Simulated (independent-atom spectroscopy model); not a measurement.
Simulated ion backscattering from a thin film (Rutherford cross sections with L'Ecuyer screening, mean atomic weights, no energy loss or resonances); ideal resolution, and atoms about as light as the ion give no peak. Conditions: 1.5 MeV ⁴He ions, scattering angle 160°.

Problem. Which composition gives this spectrum?

```csv
energy (keV),relative intensity
1151,30.1
1232,44.6
1320,100.0
```

In this model the signal per atom, relative to the largest, is 0.301 for the peak at 1151, 0.446 for the peak at 1232, 1.00 for the peak at 1320.

A. Ni₂Sb₂Se
B. NiSbSe
C. Ni₂SbSe
D. Ni₂SbSe₂

Solution. B. Assignments: 1151 Ni, 1232 Se, 1320 Sb. Intensity over signal per atom gives Ni 30.1/0.301 ≈ 100, Se 44.6/0.446 ≈ 100, Sb 100.0/1.00 ≈ 100, in the ratio 1 : 1 : 1.
